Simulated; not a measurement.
## SnH8N2F6: what each run costs

Cell: 17 atoms, space group P-3m1, a = 6.286 Å, b = 6.286 Å, c = 4.841 Å, α = 90.00°, β = 90.00°, γ = 120.00°.

All runs are DFT with the program on 1 thread of Arm Neoverse V2 (aarch64; 8 cores open to the job, memory cap 2.5 GiB, no GPU), a shared host.

Q: Rank the runs by wall time, shortest first.
A. relaxation of the ions, PBE, 420 eV, 4×4×4 k-points, smearing 0.02 eV
B. single point at relaxed positions, r2SCAN, 500 eV, 4×4×4 k-points, smearing 0.02 eV
C. single point, PBE, 420 eV, 4×4×4 k-points, smearing 0.02 eV

A: C (10 s, 0.5 GiB), B (21 s, 0.84 GiB), A (41 s, 0.5 GiB).
